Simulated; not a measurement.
This script for a convergence test of the k-point mesh of YbSi, space group Cmcm with the DFT code, driven from Python holds a mistake.

Script `ybsi.py`:
```python
'''k-point test for YbSi.'''

import dft as az
from ase import Atoms


def main() -> None:
    atoms = Atoms(
        ['Yb', 'Yb', 'Si', 'Si'],
        scaled_positions=[
            [0.13826, 0.86174, 0.75],
            [0.86174, 0.13826, 0.25],
            [0.43065, 0.56935, 0.75],
            [0.56935, 0.43065, 0.25],
        ],
        cell=[
            [2.27035, -5.30911, 0.0],
            [2.27035, 5.30911, 0.0],
            [0.0, 0.0, 3.88198],
        ],
        pbc=True,
    )
    xtal = az.Crystal.from_ase(atoms)

    calculation = xtal.calculation()
    calculation = calculation.functional(az.Functional.PBESOL)
    calculation = calculation.occupations('Fermi-Dirac', width=150 * az.meV)
    calculation = calculation.basis(10 * az.bohr)
    calculation = calculation.forces()
    calculation = calculation.stress()

    rows = []
    for value in [1.0, 0.6, 0.4, 0.3]:
        r = calculation.kpoints(spacing=value).run(threads=1).report
        rows.append((value, r['free_energy_ev'] / len(r['lattice']['sites']), r['n_iterations'], sum(r['stress_gpa'][i][i] for i in range(3)) / 3, max(abs(f) for row in r['forces_ev_ang'] for f in row), r['n_kpoints']))

    print('spacing (1/A)   F/atom (eV)    iterations       P (GPa)  max component (eV/A)      k-points')
    for row in rows:
        print(f'{str(row[0]):>12s}  {row[1]:12.5f}  {row[2]:12d}  {row[3]:12.3f}  {row[4]:20.4f}  {row[5]:12d}')

    # the last row is the reference
    for row in rows[:-1]:
        shift = 1000 * (row[1] - rows[-1][1])
        print(f'{row[0]}: {shift:+.2f} meV/atom' + ('  (within 2 meV)' if abs(shift) < 2 else ''))


if __name__ == '__main__':
    main()
```

Running `python ybsi.py` prints:
```text
Traceback (most recent call last):
  File "ybsi.py", line 48, in <module>
    main()
    ~~~~^^
  File "ybsi.py", line 28, in main
    calculation = calculation.basis(10 * az.bohr)
  ...
dft.errors.InputError: .basis: cutoff is an energy (a number in eV, or e.g. 30 * az.Ry), got a length: Length(angstrom=5.291772109029999)
```
(Library frames cut from the traceback.)

Why does it end like this?

The fault: the cutoff is given as a length, not an energy. The change:

```diff
--- before
+++ after
@@ -27,3 +27,3 @@
     calculation = calculation.occupations('Fermi-Dirac', width=150 * az.meV)
-    calculation = calculation.basis(10 * az.bohr)
+    calculation = calculation.basis(420)
     calculation = calculation.forces()
```

After the fix:

```console
$ python ybsi.py
spacing (1/A)   F/atom (eV)    iterations       P (GPa)  max component (eV/A)      k-points
         1.0   -7149.68960             9        -6.487                0.4119             6
         0.6   -7149.69178             8        -5.635                0.2737             8
         0.4   -7149.71287             8        -5.635                0.3485            21
         0.3   -7149.71336             8        -5.665                0.3823            52
1.0: +23.76 meV/atom
0.6: +21.58 meV/atom
0.4: +0.49 meV/atom  (within 2 meV)
```

What to keep in mind:
- Semilocal functionals put the nearly full 4f shell of Yb too close to the Fermi level.
- A Fermi-Dirac width this large means warm electrons, whose thermal share enters the free energy.
- Pressure is positive in compression.
- At these settings the cell as given stands under about -6 GPa, so it isn't at this functional's equilibrium volume.
- This cell is a computed structure, which may not be the phase found in nature.
- Shifts are counted from the finest mesh, which is itself no proven limit.
- Hardware and time: 19 s on 1 thread of Arm Neoverse V2, with other jobs on the host, peak memory 0.51 GiB.
